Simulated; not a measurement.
EuSe (Pm-3m); volume scaled by 0.74.

```yaml
crystal:
  lattice:
    - [3.41543, 0.00000, 0.00000]
    - [0.00000, 3.41543, 0.00000]
    - [0.00000, 0.00000, 3.41543]
  atoms:
    - { symbol: Eu, position: [0.00000, 0.00000, 0.00000] }
    - { symbol: Se, position: [0.50000, 0.50000, 0.50000] }
```

The reference geometry is a structure from the Materials Project; nothing is relaxed.

Settings: PBEsol, 9×9×9 k mesh, Fermi–Dirac smearing of 0.08 eV. LAPW is all-electron LAPW. Site moments are integrated in spheres about the atoms. Start moments (μB): Eu1 7.

The self-consistent cycle went as follows.

```tsv
iteration	Harris–Foulkes energy less the last (meV)	density residual (eV)	M (μB)	∫|m| (μB)
1	357.474	3.5e-01	6.9746	7.0335
2	136.997	2.3e-01	6.9597	7.0345
3	29.194	4.3e-02	6.9482	7.0586
4	5.872	1.2e-02	6.9509	7.0768
5	1.002	1.2e-03	6.9528	7.0898
6	-1.793	1.5e-04	6.9566	7.0984
7	0.365	3.2e-04	6.9546	7.0946
8	0.034	4.5e-05	6.9541	7.0950
9	0.000	4.1e-06	6.9541	7.0955
10	0.000	3.3e-07	6.9541	7.0956
11	0.001	9.0e-08	6.9541	7.0956
12	0.000	8.8e-09	6.9541	7.0956
13	0.000	2.7e-09	6.9541	7.0956
14	0.000	9.9e-10	6.9541	7.0956
```

Site moments (μB): Eu1 6.90, Se2 -0.07. Cell moment 6.95 μB.

Without U a semilocal functional puts the f levels too near the Fermi level, which can change moments and the order of magnetic states; site and cell moments are spin moments. Spin–orbit coupling is left out although heavy atoms are present. With open f shells a run can end in a state that isn't the lowest. None of this fixes the real material's magnetic order: only patterns that fit the cell were computed, at zero temperature, with a functional that can overstate moments.

Time and hardware: the run behind this (2 atoms in its input) took 32 s of wall time on one thread of Intel Xeon Platinum 8488C (Sapphire Rapids), with a peak memory of 0.58 GiB. Command: `dft run input.yaml --threads 1 --pin off --max-ram 3072MiB --backend cpu --events-out ev --progress --plain --runs-dir out`. The host was shared with other jobs. The program was a development build.
